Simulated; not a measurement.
The cell is VAg3O4 (C2/c) from a database of computed structures; cell and atoms were relaxed with r2SCAN. Space group C2/c (No. 15), monoclinic; a = 10.085 Å, b = 4.984 Å, c = 10.206 Å, β = 115.7° in the conventional setting, 14.45 Å³ an atom. V is surrounded by 4 O at 1.72–1.73 Å; Ag is surrounded by 4 O at 2.16–2.53 Å; Ag is surrounded by 4 O at 2.35–2.39 Å; O is surrounded by 1 V at 1.73 Å and 3 Ag at 2.16–2.46 Å; O is surrounded by 1 V at 1.72 Å and 3 Ag at 2.18–2.53 Å.

```cif
data_structure
_symmetry_space_group_name_H-M 'P 1'
_symmetry_Int_Tables_number 1
_cell_length_a 5.6247
_cell_length_b 5.6247
_cell_length_c 10.2063
_cell_angle_alpha 112.870
_cell_angle_beta 112.870
_cell_angle_gamma 52.597
_cell_volume 231.15
loop_
_atom_site_label
_atom_site_type_symbol
_atom_site_fract_x
_atom_site_fract_y
_atom_site_fract_z
_atom_site_occupancy
V1 V 0.46563 0.53437 0.25000 1
V2 V 0.53437 0.46563 0.75000 1
Ag1 Ag 0.78495 0.69037 0.09437 1
Ag2 Ag 0.69037 0.78495 0.59437 1
Ag3 Ag 0.21505 0.30963 0.90563 1
Ag4 Ag 0.30963 0.21505 0.40563 1
Ag5 Ag 0.00000 0.00000 0.00000 1
Ag6 Ag 0.00000 0.00000 0.50000 1
O1 O 0.61224 0.14581 0.78662 1
O2 O 0.85419 0.38776 0.71338 1
O3 O 0.38776 0.85419 0.21338 1
O4 O 0.14581 0.61224 0.28662 1
O5 O 0.57569 0.23885 0.10181 1
O6 O 0.42431 0.76115 0.89819 1
O7 O 0.76115 0.42431 0.39819 1
O8 O 0.23885 0.57569 0.60181 1
```

4 runs of the program on this cell differ in the functional (and in the settings that go with it). Levels are in eV from each run's valence top; v1 is the last filled band, c1 the first empty one.

Run A, mean stress 0.0 GPa (compression positive):
```tsv
point	v2	v1	c1	c2
Γ	-0.68	-0.65	1.18	2.18
C	-0.64	-0.01	1.71	2.02
Y₂	-0.25	-0.17	1.50	1.64
M₂	-0.32	-0.32	1.84	1.84
D	-0.45	-0.45	2.15	2.15
A	-0.42	-0.42	1.53	1.53
```

Run B, mean stress +4.0 GPa (compression positive):
```tsv
point	v2	v1	c1	c2
Γ	-0.66	-0.64	0.92	1.94
C	-0.61	-0.01	1.41	1.76
Y₂	-0.24	-0.18	1.21	1.35
M₂	-0.31	-0.31	1.56	1.56
D	-0.45	-0.45	1.88	1.88
A	-0.41	-0.41	1.24	1.24
```

Run C, mean stress +0.2 GPa (compression positive):
```tsv
point	v2	v1	c1	c2
Γ	-0.78	-0.76	2.78	4.01
C	-0.81	-0.01	3.41	3.81
Y₂	-0.32	-0.19	3.21	3.31
M₂	-0.38	-0.38	3.61	3.61
D	-0.49	-0.49	3.92	3.92
A	-0.50	-0.50	3.21	3.21
```

Run D, mean stress +0.4 GPa (compression positive):
```tsv
point	v2	v1	c1	c2
Γ	-0.76	-0.75	2.05	3.26
C	-0.80	-0.01	2.68	3.06
Y₂	-0.32	-0.19	2.48	2.58
M₂	-0.38	-0.38	2.86	2.86
D	-0.49	-0.49	3.18	3.18
A	-0.49	-0.49	2.47	2.47
```

Task: Match the runs to PBE, r2SCAN, HSE06, PBE0.

Result: A is r2SCAN, B is PBE, C is PBE0, D is HSE06. In order of the gap: PBE 0.89, r2SCAN 1.16, HSE06 2.05, PBE0 2.78 eV.

Calculated for a static, non-magnetic cell.

Spin-orbit coupling is left out.

The program warns that its thresholds are loose for a hybrid's stress.

The meshes of the hybrids are coarse, so their gaps aren't converged to the digits shown.

Wall-clock times with 16 atoms in the input: PBE band structure, 15 s; r2SCAN single point, 27 s; r2SCAN relaxation, 44 s; PBE relaxation, 71 s; PBE0 single point, 3.3 min; HSE06 single point, 3.7 min. They ran on one NVIDIA H100 GPU, with 2 threads of AMD EPYC 7R13 (Zen 3). Each time covers all that its run computed. The hosts were shared, so the times are rough. The program was a development build.
